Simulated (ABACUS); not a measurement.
## NbIr under changes of volume

One of the cells (15.684 Å³/atom); the others are scaled copies at fixed shape and fractional positions:

```
Ir Nb
1.0
     2.85035    0.00000    0.00000
     0.00000    2.85035    0.00000
     0.00000    0.00000    3.86100
Ir Nb
1 1
Cartesian
  0.0000 0.0000 0.0000
  1.4252 1.4252 1.9305
```

```yaml
Program: ABACUS 3.10.1
Functional: PBE
Potentials_or_basis: PseudoDojo NC SR 0.4.1 PBE standard
Cutoff: 1361 eV
Density_cutoff: 5442 eV
Basis: DZP LCAO (the cutoffs set its grid)
k_mesh: 9 × 9 × 7
Occupations: fermi-dirac, width 0.05 eV
Spin: no spin polarisation
```

| volume (Å³/atom) | energy over the lowest point (meV/atom) | pressure (GPa) |
| --- | --- | --- |
| 14.743 | 106.00 | 27.4 |
| 15.057 | 59.95 | 19.9 |
| 15.371 | ? | ? |
| 15.684 | 8.30 | 7.1 |
| 15.998 | 0.00 | 1.6 |
| 16.312 | 1.78 | -3.3 |
| 16.625 | 12.68 | -7.7 |

Question: What does the run at 15.371 Å³/atom give?

Answer: Energy over the lowest point 27.84 meV/atom; pressure 13.1 GPa.

Worked out: A Birch-Murnaghan fit of order 3 (a polynomial in V^(-2/3)) to the other rows has its minimum at 16.10 Å³/atom with B0 = V·E''(V) = 256 GPa and B' = 4.4 at fixed shape and positions, which overstates the stiffness. It gives 27.84 meV/atom at 15.371 Å³/atom, against the run's 27.84, and -dE/dV = 13.1 GPa, against 13.1.

Energies are extrapolated to zero smearing.

Caveats: the atomic orbitals were generated for these runs and aren't a published set; the basis of atomic orbitals isn't converged, which shifts pressures, moduli and gaps.

Run times: 7 timed runs behind this (PBE equation of state; inputs of 2 atoms) needed 6.7 to 8.9 s of wall time each (median 8.5 s), on 4 MPI ranks of Intel Xeon Platinum 8488C (Sapphire Rapids). Launch command: `OMP_NUM_THREADS=1 mpirun -np 4 abacus > log`. The hosts were shared with other jobs, which can slow a run.
